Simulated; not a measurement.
Calculated quadrupolar parameters for LiNbO2 at a changed volume

The cell is a measured structure from the Crystallography Open Database (COD), relaxed with PBE at fixed cell and then changed (volume scaled by 0.98, ions relaxed).

Space group P6_3/mmc (No. 194); a = 2.9014, c = 10.3888 Å, γ = 120.00°.

| site | Wyckoff | site symmetry | x | y | z |
| --- | --- | --- | --- | --- | --- |
| Li | 2a | -3m. | 0.0000 | 0.0000 | 0.0000 |
| Nb | 2d | -6m2 | 0.3333 | 0.6667 | 0.7500 |
| O | 4f | 3m. | 0.3333 | 0.6667 | 0.1222 |

One atom of each set is listed.

All values are calculated (DFT, PBE, plane waves and PAW, scalar-relativistic, collinear spin, 420 eV cutoff, Γ-centred 12×12×3 k-points, Fermi–Dirac smearing 0.02 eV), not measured. Start moments as typed (μB): 2 on each Nb, none on the rest.

Conventions: |V_zz| ≥ |V_yy| ≥ |V_xx|, η = (V_xx − V_yy)/V_zz, C_Q = eQV_zz/h. ν_Q = 3|C_Q|/[2I(2I − 1)].

⁶Li: I = 1, Q = -0.8080 mb; ⁹³Nb: I = 9/2, Q = -320.0 mb; O-17: I = 5/2, Q = -25.58 mb. Q values from Pyykkö, Mol. Phys. 116, 1328 (2018).

Task: Give the quadrupolar parameters of the distinct sites.

Result: 

```json
{"site": "Li", "atoms": "2", "first shell": "6 O at 2.10 Å", "C_Q (MHz)": "-0.001", "η": "0.00", "ν_Q (MHz)": "0.001"}
{"site": "Nb", "atoms": "2", "first shell": "6 O at 2.14 Å", "C_Q (MHz)": "-31.6", "η": "0.00", "ν_Q (MHz)": "1.32"}
{"site": "O", "atoms": "4", "first shell": "3 Li at 2.10 Å, 3 Nb at 2.14 Å", "C_Q (MHz)": "1.06", "η": "0.00", "ν_Q (MHz)": "0.159"}
```

An axis of threefold or higher order runs through Li, Nb and O, so V_zz lies along it and η is zero.

Without spin–orbit coupling (the program notes it for Nb) the gradients can shift by some per cent, and by up to a factor of two, as the program warns. The start moments die out, and the run ends without spin.

Cost: the run behind this (8 atoms in its input) took 21 s on one thread of Intel Xeon Platinum 8488C (Sapphire Rapids), with a peak memory of 0.59 GiB. The command was `dft run input.yaml --threads 1 --pin off --max-ram 3072MiB --backend cpu --events-out ev --progress --plain --runs-dir out`. The host was shared, and the program was a development build.
